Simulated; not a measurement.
Input of a run:

input.yaml

```yaml
crystal:
  lattice:
    - [0.0, 3.08, 3.08]
    - [3.08, 0.0, 3.08]
    - [3.08, 3.08, 0.0]
  atoms:
    - { symbol: Te, position: [0.5, 0.5, 0.5] }
    - { symbol: In, position: [0.0, 0.0, 0.0] }
hamiltonian:
  xc: r2scan
  pseudopotentials: { kind: paw_fr }
magnetization:
  noncollinear: true
  spin_orbit: true
kpoints:
  mp_grid: { grid: [6, 6, 6] }
  band_path:
    path:
      - [[0.0, 0.0, 0.0], [0.5, 0.0, 0.5], [0.5, 0.25, 0.75], [0.375, 0.375, 0.75], [0.0, 0.0, 0.0], [0.5, 0.5, 0.5], [0.625, 0.25, 0.625], [0.5, 0.25, 0.75], [0.5, 0.5, 0.5], [0.375, 0.375, 0.75]]
      - [[0.625, 0.25, 0.625], [0.5, 0.0, 0.5]]
    npoints: 14
scf:
  occupations: { method: fermi_dirac, width: 0.05 }
  n_extra_bands: 6
output:
  forces: true
  stress: true
  eigenvalues: true
  fatbands: true
```

Potentials or basis: built-in PAW.

Command:

```sh
$ dft run input.yaml --threads 2 --pin off --max-ram 5632MiB --backend cpu --events-out ev --progress --plain --runs-dir out
```

(1) Estimate the band gap on the k mesh.

(2) Estimate the pressure.

Answers

(1) none (metal or under the smearing width).

(2) 1.8 GPa.

Caveat: the PAW data sets come from PBE, with cores solved anew for the run's functional, which leaves a small shift of forces and pressure.

Time and hardware: the r2SCAN band structure with spin-orbit coupling behind this (2 atoms in its input) took 24 s (wall time) on 2 threads of Intel Xeon 6975P-C (Granite Rapids), with a peak memory of 0.81 GiB. The host was shared with other jobs. The program was a development build.
